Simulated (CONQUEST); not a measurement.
## SbAs: equation of state with PBE

The system is SbAs.

```
CELL_PARAMETERS angstrom
4.06543 0.00000 0.00000
0.00000 7.04153 0.00000
0.00000 0.00000 11.14978
ATOMIC_POSITIONS crystal
Sb 0.00000 0.00000 0.22910
Sb 0.00000 0.33333 0.89577
Sb 0.00000 0.66667 0.56243
Sb 0.50000 0.16667 0.56243
Sb 0.50000 0.50000 0.22910
Sb 0.50000 0.83333 0.89577
As 0.00000 0.00000 0.77090
As 0.00000 0.33333 0.43757
As 0.00000 0.66667 0.10423
As 0.50000 0.16667 0.10423
As 0.50000 0.50000 0.77090
As 0.50000 0.83333 0.43757
```

The cell is a database's computed one.

```
Program             : CONQUEST 1.3
Task                : equation of state
Functional          : PBE
Potentials or basis : PseudoDojo NC PBE, SZP, grid of 40 × 72 × 108 points
k mesh              : 7 × 4 × 3
Occupations         : fermi-dirac, width 0.05 eV
Spin                : no spin polarisation
```

The equilibrium volume is 28.44 Å³/atom (rough: see the caveat) and the bulk modulus at fixed shape and positions is 55 GPa (rough).

Energy against volume, from the lowest point:
```csv
volume (Å³/atom),energy (meV/atom)
25.003,88.16
25.535,60.81
26.067,39.03
26.599,22.52
27.131,10.88
27.663,3.57
28.194,0.00
```

All runs of the series together: 6.8 min on 1 thread of AMD EPYC 9R45 96-Core Processor (Zen 5), with other jobs on the host.

Caveat: the minimum lies near or beyond the end of the volumes run; the atomic basis is small; the cell was scaled at fixed shape and fractional positions, which overstates the stiffness of a crystal with free parameters, most of all of layers and chains; the basis of atomic orbitals isn't converged, which shifts pressures, moduli and gaps. Spin-orbit coupling is left out, which matters for the levels of Sb.
